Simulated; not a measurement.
Runs of the program on BaO2. It takes space group I4/mmm (No. 139, tetragonal). The conventional cell has a = 3.802 Å, b = 3.802 Å, c = 6.779 Å, α = 90.00°, β = 90.00°, γ = 90.00°. Ba (site symmetry 4/mmm) is surrounded by 10 O at 2.65 to 2.79 Å. O (site symmetry 4mm) is surrounded by 1 O at 1.48 Å.

| task | k mesh | smearing | atoms under strain | gap on the mesh (eV) | pressure (GPa) | largest force (eV/Å) |
| --- | --- | --- | --- | --- | --- | --- |
| single point | 10 × 10 × 10 | gaussian 0.02 eV | - | 2.26 | 2.9 | 0.07 |
| single point | 10 × 10 × 10 | gaussian 0.025 eV | - | 2.26 | 2.9 | 0.07 |
| single point | 10 × 10 × 10 | gaussian 0.018 eV | - | 2.26 | 2.9 | 0.07 |
| single point | 10 × 10 × 10 | gaussian 0.027 eV | - | 2.26 | 2.9 | 0.07 |
| single point | 10 × 10 × 10 | gaussian 0.017 eV | - | 2.26 | 2.9 | 0.07 |
| single point | 10 × 10 × 10 | gaussian 0.019 eV | - | 2.26 | 2.9 | 0.07 |
| single point | 10 × 10 × 10 | gaussian 0.028 eV | - | 2.26 | 2.9 | 0.07 |
| single point | 10 × 10 × 10 | gaussian 0.016 eV | - | 2.26 | 2.9 | 0.07 |
| elastic constants | 7 × 7 × 7 | fixed | relaxed | (a) | 2.8 | - |
| single point | 10 × 10 × 10 | gaussian 0.021 eV | - | 2.26 | 2.9 | 0.07 |
| single point | 10 × 10 × 10 | gaussian 0.026 eV | - | 2.26 | 2.9 | 0.07 |
| single point | 10 × 10 × 10 | gaussian 0.023 eV | - | 2.26 | 2.9 | 0.07 |

Alike in all rows: level PBE; potentials or basis built-in PAW; no spin polarisation; cell as given; cutoff (eV) 420.

Q: Estimate the missing entries.

A: (a) 2.35.

Caveats: spin-orbit coupling is left out, which moves the levels of the heavy elements; odd divisions of the mesh miss points on the zone boundary, where band edges often lie, so the gap on the mesh can be too wide (some runs).

A k mesh can miss the band edges, and the runs leave out spin-orbit coupling on Ba.

Wall-clock times with 3 atoms in the input: PBE single point (11 runs), 2.9 to 4.4 s each; PBE elastic-constant run, 58 s. They ran on one thread of Intel Xeon at 2.3 GHz. Launch command: `dft run input.yaml --threads 1 --pin off --max-ram 3584MiB --backend cpu --events-out ev --progress --plain --runs-dir out`. This isn't a like-for-like benchmark. The hosts were shared with other jobs. The program was a development build.
